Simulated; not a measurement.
## MnFeAs: computed properties

These are results of DFT PBE, scalar-relativistic, plane waves, PAW, not measurements.

Settings: cutoff 420 eV, Γ-centred mesh 10×10×6 on the computed 6-atom cell, Gaussian smearing of 0.10 eV; collinear spin from starting moments 3.6 3.6 -1.41 -1.41 0 0 μB.

The structure is relaxed at this level of theory with its symmetry kept. Whether it is the stable form of this composition wasn't checked.

Space group P4/nmm:1 (No. 129). a = 3.654 Å, b = 3.654 Å, c = 6.099 Å, α = 90.00°, β = 90.00°, γ = 90.00°
```tsv
atom	site	symmetry	x	y	z
Mn	2c	4mm	0.0000	0.5000	0.3279
Fe	2a	-4m2	0.0000	0.0000	0.0000
As	2c	4mm	0.0000	0.5000	0.7358
```

| Item | Value |
| --- | --- |
| Space group | P4/nmm (No. 129) |
| Volume per atom | 13.57 Å³ |
| Formation energy from the elements' standard states (uncorrected) | -0.138 eV/atom |
| Kohn–Sham band gap | none (metal) |
| Density of states at the Fermi level | 3.77 states/eV per cell |
| Löwdin character within 0.5 eV of the Fermi level | Fe 3d 62 %, Mn 3d 28 % |
| Bader charges (e) | Mn (2 in the cell) 0.69, Fe (2 in the cell) 0.13, As (2 in the cell) -0.81 |
| Total moment | 4.21 μB per cell |
| Site moments (μB; atoms counted from 1 over the whole cell) | Mn (atom 1) 3.27, Mn (atom 2) 3.27, Fe (atom 3) -1.28, Fe (atom 4) -1.28 |

Only this magnetic start was tried.

Time and hardware: 4 timed runs behind this needed 16 s to 3 min of wall time each, on 1 to 10 threads of Arm Neoverse V2 or Intel Xeon Platinum 8259CL (Skylake/Cascade Lake), where recorded. Launch command of the longest: `dft run input.yaml --threads 1 --pin off --max-ram 2560MiB --backend cpu --events-out ev --progress --plain --runs-dir out`. Some hosts were shared, and the program was a development build.
